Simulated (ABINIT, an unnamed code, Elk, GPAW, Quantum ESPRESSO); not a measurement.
# Au: programs and potentials compared

```
CELL_PARAMETERS angstrom
2.90000 0.00000 0.00000
-1.45000 2.51147 0.00000
0.00000 0.00000 4.88000
ATOMIC_POSITIONS crystal
Au 0.68819 0.35203 0.25122
Au 0.32218 0.66326 0.75447
```

This isn't the form of Au at room conditions, which is fcc.

Atoms were shifted at random by some hundredths of an Å from the given cell, which wasn't relaxed again for these runs.

Alike in all runs: task single point; functional PBEsol; k mesh 11 × 11 × 6; occupations fermi-dirac, width 0.05 eV; no spin polarisation; no spin-orbit coupling. Pressure is positive in compression and, in plane waves, holds the error of the finite cutoff.

| program and potentials | plane-wave cutoff (eV) | notes | pressure (GPa) | largest force (eV/Å) | energy over the undisturbed cell (meV/atom) |
| --- | --- | --- | --- | --- | --- |
| unnamed code, all-electron LAPW, scalar-relativistic | - | - | -6.42 | 0.087 | - |
| Quantum ESPRESSO, GBRV 1.5 PBEsol | 612 | 11 valence electrons an atom on average | ? | ? | ? |
| GPAW, PAW data sets generated for this functional | 600 | 11 valence electrons an atom on average; this data set often lies off other programs | -4.08 | 0.101 | 0.89 |
| ABINIT, PseudoDojo NC SR PBEsol v0.4.1 standard | 1034 | 19 valence electrons an atom on average | -6.77 | 0.087 | - |
| Elk, all-electron APW+lo, large basis | - | - | - | 0.091 | - |

Q: Estimate from the other rows what the run with Quantum ESPRESSO, GBRV 1.5 PBEsol gave.

A: Pressure -6.81 GPa; largest force 0.088 eV/Å; energy over the undisturbed cell 0.69 meV/atom. The other rows, which needn't bracket it: pressure -6.77 to -4.08; largest force 0.087 to 0.101; energy over the undisturbed cell 0.89.

Wall time with 2 atoms in the input: PBEsol single point in the unnamed code, 3.1 min on one thread, on Arm Neoverse V1 or Arm Neoverse V2. The hosts were shared, and the unnamed code was a development build. Quantum ESPRESSO was version 7.5.
